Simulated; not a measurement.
## Zn₂SeS: consecutive steps of a trajectory

These are results of DFT PBE, scalar-relativistic, plane waves, PAW, not measurements. Cutoff 420 eV, shifted (0.5, 0.5, 0.5 steps) 2×2×2 k-points, Fermi–Dirac smearing of 0.22 eV. The mesh is coarse. No spin polarisation.

16 atoms, starting at 1.10 times the perfect crystal's volume (space group P-4m2, the cell as given, not relaxed at this level); Langevin thermostat at 2600 K (friction 0.02 fs⁻¹), fixed cell; 36 steps of 3 fs. The run is short and not equilibrated.

Positions in Å, velocities in 0.01 Å/fs, forces in eV/Å; dE is the potential energy from the first frame shown.

```xyz
16
Lattice="4.0355 -4.0355 -5.7004 4.0355 4.0355 5.7004 -4.0355 -4.0355 5.7004" Properties=species:S:1:pos:R:3:v100:R:3:forces:R:3 pbc="T T T" time_fs=36.00 dE_eV=0.0000 T_K=1499
Zn    2.0613   -4.1637    4.1206    0.4745   -0.2565   -0.4549   -0.1795    0.0380    1.0474
Zn    1.8880    0.1779    4.4423    0.2195    0.1911    0.6918    0.6067   -0.9328   -0.1196
Zn   -2.0767   -3.9387    4.4639   -0.2037    1.0236   -0.2573    0.9344   -0.1395    0.1421
Zn    1.9486   -3.8161   -1.3554   -0.4038    0.1552    0.5071    0.1981   -0.0698    0.3304
Zn   -0.0406   -2.0250    1.6170   -0.1741   -0.1563    1.0213   -0.2554   -0.0992   -0.1622
Zn   -0.0220   -6.1315    1.1764    0.4435   -0.2437   -0.8026    0.4916   -0.0416    0.0897
Zn    3.9969   -2.0206    1.3645   -0.2393   -0.0417   -0.2894   -0.8780   -0.5171    0.4309
Zn    0.1830   -2.0730    7.1883    0.4567    0.5452    0.0300   -0.9605    0.5475   -0.1876
Se    0.1663   -4.1938    2.7373    0.6203   -0.3430    0.0539   -1.1616    0.4176    0.2034
Se    0.0127    0.0106    2.9809   -0.3542   -0.1568    0.3105   -0.5170    0.4654   -0.7518
Se    0.1196   -0.0748    8.7414    0.0696   -0.0765   -0.0633   -0.5671    0.3418   -1.2248
Se    4.2038   -0.0409    2.6757    0.4881    0.0345   -0.7332   -0.8918    0.2065    1.6532
S     1.8698   -1.6943    0.2940    0.5943   -0.5656    1.2103    0.4273   -1.1782   -0.8960
S    -1.8775   -1.9288    5.5029    0.0807    0.0096   -0.4815   -0.3828    0.4421    1.1703
S     1.7093    1.9891    5.7281   -0.4690    0.7596    0.6178    1.9076    0.8920   -0.2047
S     1.9283   -1.8200    5.8681   -0.3183    0.5324    0.2960    1.2279   -0.3726   -1.5207
16
Lattice="4.0355 -4.0355 -5.7004 4.0355 4.0355 5.7004 -4.0355 -4.0355 5.7004" Properties=species:S:1:pos:R:3:v100:R:3:forces:R:3 pbc="T T T" time_fs=39.00 dE_eV=0.1622 T_K=1535
Zn    2.0770   -4.1721    4.1100    0.5667   -0.3057   -0.2528   -0.2757    0.0154    1.0956
Zn    1.8986    0.1856    4.4593    0.4802    0.3217    0.4382    0.4723   -0.8438   -0.1774
Zn   -2.0806   -3.9104    4.4576   -0.0552    0.8579   -0.1631    0.9610   -0.4652    0.2146
Zn    1.9348   -3.8075   -1.3402   -0.5174    0.4176    0.5078    0.2147   -0.0404    0.2840
Zn   -0.0374   -2.0290    1.6448    0.3900   -0.1044    0.8322   -0.2367   -0.1040   -0.1722
Zn   -0.0073   -6.1382    1.1491    0.5393   -0.2063   -1.0130    0.4520   -0.0306    0.1910
Zn    3.9911   -2.0219    1.3552   -0.1525   -0.0433   -0.3282   -0.9480   -0.5263    0.5705
Zn    0.1984   -2.0532    7.1861    0.5646    0.7704   -0.1705   -1.0687    0.3874   -0.0503
Se    0.1789   -4.2033    2.7377    0.2128   -0.2879   -0.0265   -1.2128    0.3524    0.1851
Se    0.0001    0.0030    2.9903   -0.4828   -0.3524    0.3150   -0.3669    0.5749   -0.6688
Se    0.1233   -0.0746    8.7349    0.1776    0.0879   -0.3703   -0.4921    0.3505   -1.1662
Se    4.2180   -0.0405    2.6566    0.4609    0.0003   -0.5423   -0.8983    0.3214    1.7354
S     1.8845   -1.7137    0.3342    0.3805   -0.7166    1.4581    0.2403   -0.9447   -1.2145
S    -1.8664   -1.9305    5.4951    0.6552   -0.1184   -0.0356   -0.4144    0.5550    1.2577
S     1.6981    2.0090    5.7473   -0.2688    0.5574    0.6549    2.1422    0.7487   -0.4563
S     1.9255   -1.8058    5.8735    0.1382    0.4156    0.0631    1.4312   -0.3508   -1.6280
16
Lattice="4.0355 -4.0355 -5.7004 4.0355 4.0355 5.7004 -4.0355 -4.0355 5.7004" Properties=species:S:1:pos:R:3:v100:R:3:forces:R:3 pbc="T T T" time_fs=42.00 dE_eV=0.3031 T_K=1384
Zn    2.0896   -4.1799    4.1011    0.2718   -0.2146   -0.3412   -0.3720   -0.0099    1.1145
Zn    1.9077    0.1940    4.4709    0.1258    0.2436    0.3397    0.3600   -0.7531   -0.2353
Zn   -2.0826   -3.8838    4.4533   -0.0763    0.9118   -0.1269    0.9387   -0.7421    0.1760
Zn    1.9175   -3.7935   -1.3222   -0.6365    0.5160    0.6898    0.2517   -0.0457    0.2421
Zn   -0.0272   -2.0302    1.6691    0.2881    0.0214    0.7856   -0.2600   -0.1263   -0.1685
Zn    0.0158   -6.1448    1.1247    0.9965   -0.2355   -0.6172    0.3686   -0.0118    0.2699
Zn    3.9822   -2.0214    1.3465   -0.4399    0.0760   -0.2506   -0.9213   -0.5496    0.6745
Zn    0.2152   -2.0301    7.1806    0.5549    0.7678   -0.1959   -1.1470    0.1626    0.0840
Se    0.1841   -4.2088    2.7371    0.1353   -0.0846   -0.0123   -1.2130    0.2750    0.1961
Se   -0.0134   -0.0053    2.9967   -0.4195   -0.1967    0.1098   -0.2457    0.6981   -0.5772
Se    0.1255   -0.0750    8.7237   -0.0264   -0.1131   -0.3722   -0.3974    0.3825   -1.0437
Se    4.2300   -0.0428    2.6432    0.3354   -0.1556   -0.3488   -0.8934    0.5000    1.7632
S     1.8958   -1.7368    0.3690    0.3622   -0.8184    0.8462    0.0662   -0.7666   -1.4952
S    -1.8453   -1.9383    5.4953    0.7489   -0.3936    0.0572   -0.4615    0.7250    1.3155
S     1.6919    2.0261    5.7638   -0.1416    0.5773    0.4359    2.2964    0.6489   -0.6511
S     1.9268   -1.7842    5.8717   -0.0370    1.0199   -0.1903    1.6298   -0.3868   -1.6647
16
Lattice="4.0355 -4.0355 -5.7004 4.0355 4.0355 5.7004 -4.0355 -4.0355 5.7004" Properties=species:S:1:pos:R:3:v100:R:3:forces:R:3 pbc="T T T" time_fs=45.00 dE_eV=0.4349 T_K=1290
Zn    2.0965   -4.1882    4.0906    0.1907   -0.3379   -0.3586   -0.3815   -0.0304    1.1617
Zn    1.9116    0.2038    4.4777    0.1327    0.4110    0.1104    0.2905   -0.6422   -0.2874
Zn   -2.0832   -3.8560    4.4488    0.0340    0.9331   -0.1767    0.9006   -0.9760    0.0939
Zn    1.9015   -3.7788   -1.3020   -0.4329    0.4612    0.6546    0.2707   -0.0564    0.1972
Zn   -0.0224   -2.0291    1.6957    0.0335    0.0498    0.9867   -0.2586   -0.1589   -0.2042
Zn    0.0392   -6.1507    1.1073    0.5616   -0.1574   -0.5425    0.2602    0.0209    0.3080
Zn    3.9700   -2.0201    1.3365   -0.3676    0.0076   -0.4122   -0.8823   -0.5635    0.7799
Zn    0.2338   -2.0073    7.1807    0.6840    0.7466    0.2020   -1.1156   -0.0628    0.1199
Se    0.1901   -4.2107    2.7407    0.2639   -0.0425    0.2472   -1.2660    0.1922    0.1613
Se   -0.0271   -0.0108    3.0003   -0.4880   -0.1713    0.1371   -0.1657    0.8294   -0.4988
Se    0.1283   -0.0785    8.7139    0.2112   -0.1170   -0.2772   -0.3296    0.4438   -0.9054
Se    4.2366   -0.0467    2.6363    0.1037   -0.1015   -0.1090   -0.8712    0.6747    1.7594
S     1.9020   -1.7586    0.3937    0.0455   -0.6289    0.7956   -0.1222   -0.6455   -1.6828
S    -1.8238   -1.9448    5.4984    0.6800   -0.0307    0.1514   -0.4981    0.8991    1.3738
S     1.6849    2.0394    5.7815   -0.3160    0.3130    0.7346    2.4420    0.5838   -0.8318
S     1.9309   -1.7536    5.8567    0.3148    1.0140   -0.7988    1.7269   -0.5084   -1.5448
16
Lattice="4.0355 -4.0355 -5.7004 4.0355 4.0355 5.7004 -4.0355 -4.0355 5.7004" Properties=species:S:1:pos:R:3:v100:R:3:forces:R:3 pbc="T T T" time_fs=48.00 dE_eV=0.5509 T_K=1504
Zn    2.1010   -4.2008    4.0796    0.1131   -0.5013   -0.3735   -0.3033   -0.0355    1.2274
Zn    1.9139    0.2160    4.4794    0.0178    0.4059    0.0031    0.2469   -0.5085   -0.3435
Zn   -2.0849   -3.8269    4.4460   -0.1444    1.0054   -0.0107    0.8560   -1.1505    0.0051
Zn    1.8893   -3.7672   -1.2825   -0.3798    0.3162    0.6473    0.2626   -0.0538    0.1572
Zn   -0.0215   -2.0298    1.7236    0.0262   -0.0983    0.8735   -0.2431   -0.1973   -0.2519
Zn    0.0564   -6.1587    1.0904    0.5843   -0.3703   -0.5793    0.1795    0.0779    0.3487
Zn    3.9587   -2.0193    1.3227   -0.3917    0.0486   -0.5022   -0.9775   -0.5434    0.9379
Zn    0.2557   -1.9852    7.1836    0.7842    0.7234   -0.0110   -0.9692   -0.2814    0.0532
Se    0.1980   -4.2103    2.7518    0.2649    0.0661    0.4935   -1.3849    0.0841    0.0646
Se   -0.0425   -0.0170    3.0029   -0.5355   -0.2343    0.0358   -0.0878    0.9757   -0.4414
Se    0.1328   -0.0814    8.7018    0.0884   -0.0784   -0.5286   -0.2902    0.5163   -0.7426
Se    4.2395   -0.0517    2.6371    0.0896   -0.2249    0.1632   -0.8631    0.8376    1.6974
S     1.8982   -1.7830    0.4087   -0.3076   -0.9925    0.1970   -0.2438   -0.5384   -1.7863
S    -1.8039   -1.9414    5.5007    0.6510    0.2614    0.0004   -0.5235    0.9850    1.4344
S     1.6735    2.0503    5.8037   -0.4296    0.4101    0.7357    2.6812    0.5210   -1.0823
S     1.9424   -1.7244    5.8257    0.4444    0.9301   -1.2589    1.6602   -0.6888   -1.2779
16
Lattice="4.0355 -4.0355 -5.7004 4.0355 4.0355 5.7004 -4.0355 -4.0355 5.7004" Properties=species:S:1:pos:R:3:v100:R:3:forces:R:3 pbc="T T T" time_fs=51.00 dE_eV=0.6246 T_K=1463
Zn    2.1012   -4.2156    4.0737   -0.0978   -0.4888   -0.0143   -0.1383   -0.0258    1.2760
Zn    1.9117    0.2244    4.4758   -0.1591    0.1602   -0.2434    0.2318   -0.3519   -0.3764
Zn   -2.0880   -3.7907    4.4414   -0.0666    1.4042   -0.2965    0.8069   -1.3616   -0.1352
Zn    1.8783   -3.7546   -1.2608   -0.3528    0.5226    0.7956    0.2517   -0.0489    0.1013
Zn   -0.0190   -2.0351    1.7472    0.1369   -0.2503    0.6974   -0.2114   -0.2180   -0.3169
Zn    0.0756   -6.1704    1.0749    0.6908   -0.4112   -0.4517    0.0877    0.1440    0.3853
Zn    3.9461   -2.0219    1.3106   -0.4461   -0.2220   -0.3062   -0.9096   -0.5013    1.0223
Zn    0.2743   -1.9635    7.1861    0.4570    0.7182    0.1773   -0.7796   -0.4994   -0.0588
Se    0.2060   -4.2099    2.7649    0.2638   -0.0387    0.3750   -1.5181   -0.0276   -0.0585
Se   -0.0572   -0.0239    3.0015   -0.4459   -0.2248   -0.1295   -0.0193    1.1046   -0.3981
Se    0.1395   -0.0820    8.6865    0.3587    0.0382   -0.4876   -0.3183    0.5931   -0.5523
Se    4.2444   -0.0570    2.6415    0.2416   -0.1263    0.1270   -0.8635    0.9689    1.5973
S     1.8996   -1.8120    0.4147    0.3947   -0.9386    0.2035   -0.4118   -0.4283   -1.8373
S    -1.7852   -1.9350    5.4991    0.5909    0.1694   -0.0993   -0.5207    1.0986    1.5406
S     1.6736    2.0647    5.8202    0.4387    0.5402    0.3565    2.7644    0.4240   -1.2163
S     1.9559   -1.7028    5.7902    0.4532    0.5000   -1.0944    1.5484   -0.8705   -0.9730
16
Lattice="4.0355 -4.0355 -5.7004 4.0355 4.0355 5.7004 -4.0355 -4.0355 5.7004" Properties=species:S:1:pos:R:3:v100:R:3:forces:R:3 pbc="T T T" time_fs=54.00 dE_eV=0.6660 T_K=1456
Zn    2.1008   -4.2313    4.0728    0.0706   -0.5569   -0.0467    0.0597   -0.0155    1.2985
Zn    1.9105    0.2275    4.4729    0.0759    0.0454    0.0446    0.2181   -0.1607   -0.4128
Zn   -2.0867   -3.7511    4.4322    0.1532    1.2305   -0.3231    0.7701   -1.5431   -0.2838
Zn    1.8671   -3.7394   -1.2344   -0.3954    0.4867    0.9653    0.2506   -0.0659    0.0088
Zn   -0.0177   -2.0409    1.7669   -0.0465   -0.1397    0.6135   -0.1499   -0.2172   -0.4091
Zn    0.0877   -6.1768    1.0611    0.1148   -0.0156   -0.4692    0.0293    0.1804    0.4168
Zn    3.9312   -2.0300    1.3044   -0.5416   -0.3133   -0.1019   -0.5576   -0.4442    1.0312
Zn    0.2893   -1.9459    7.1904    0.5453    0.4498    0.1083   -0.6061   -0.7004   -0.2059
Se    0.2149   -4.2102    2.7758    0.3242    0.0188    0.3497   -1.6305   -0.1072   -0.1679
Se   -0.0695   -0.0294    2.9986   -0.3719   -0.1434   -0.0650    0.0466    1.2115   -0.3646
Se    0.1515   -0.0863    8.6717    0.4411   -0.3186   -0.4965   -0.4025    0.7028   -0.3419
Se    4.2500   -0.0593    2.6469    0.1291   -0.0245    0.2288   -0.8566    1.0195    1.5033
S     1.9149   -1.8477    0.4134    0.6086   -1.4308   -0.2888   -0.7303   -0.2959   -1.8376
S    -1.7667   -1.9237    5.4955    0.6450    0.5860   -0.1383   -0.5182    1.1833    1.6568
S     1.6870    2.0838    5.8325    0.4449    0.7322    0.4618    2.6404    0.2942   -1.1989
S     1.9673   -1.6866    5.7576    0.3043    0.5733   -1.0671    1.4370   -1.0414   -0.6928
```

Question: What is the next frame? The thermostat's random kicks make it one of many possible.

Answer:
```xyz
16
Lattice="4.0355 -4.0355 -5.7004 4.0355 4.0355 5.7004 -4.0355 -4.0355 5.7004" Properties=species:S:1:pos:R:3:v100:R:3:forces:R:3 pbc="T T T" time_fs=57.00 dE_eV=0.6798 T_K=1300
Zn    2.1029   -4.2443    4.0724    0.0757   -0.3119    0.0179    0.2097   -0.0081    1.3219
Zn    1.9114    0.2338    4.4709   -0.0171    0.3814   -0.1750    0.1960   -0.0058   -0.4547
Zn   -2.0795   -3.7156    4.4221    0.3228    1.1306   -0.3489    0.6985   -1.7391   -0.4715
Zn    1.8576   -3.7241   -1.2096   -0.2344    0.5303    0.6861    0.2533   -0.1406   -0.1123
Zn   -0.0218   -2.0459    1.7859   -0.2227   -0.1955    0.6480   -0.0778   -0.2149   -0.5250
Zn    0.0925   -6.1713    1.0468    0.2085    0.3863   -0.4838    0.0054    0.1759    0.4393
Zn    3.9143   -2.0345    1.2995   -0.5704    0.0110   -0.2258   -0.1208   -0.3934    0.9922
Zn    0.3061   -1.9384    7.1942    0.5767    0.0421    0.1390   -0.4778   -0.8324   -0.3246
Se    0.2217   -4.2107    2.7868    0.1288   -0.0594    0.3853   -1.7114   -0.1641   -0.2554
Se   -0.0827   -0.0360    2.9986   -0.5053   -0.2928    0.0706    0.1311    1.3193   -0.3408
Se    0.1617   -0.0931    8.6622    0.2386   -0.1359   -0.1362   -0.4290    0.7990   -0.1985
Se    4.2510   -0.0619    2.6564   -0.0611   -0.1536    0.4061   -0.8554    1.0312    1.4096
S     1.9292   -1.8895    0.3980    0.3296   -1.3492   -0.7358   -1.0422   -0.1305   -1.7280
S    -1.7518   -1.9159    5.4898    0.3502   -0.0584   -0.2345   -0.5068    1.3073    1.8033
S     1.7100    2.1044    5.8449    1.0820    0.6303    0.3703    2.3942    0.1660   -1.0965
S     1.9772   -1.6764    5.7261    0.3485    0.1013   -1.0201    1.3331   -1.1698   -0.4588
```

Cost: 1 run of about 7.5 core-minutes (earlier runs that led there not counted), on Intel Xeon 6975P-C (Granite Rapids) (shared hosts).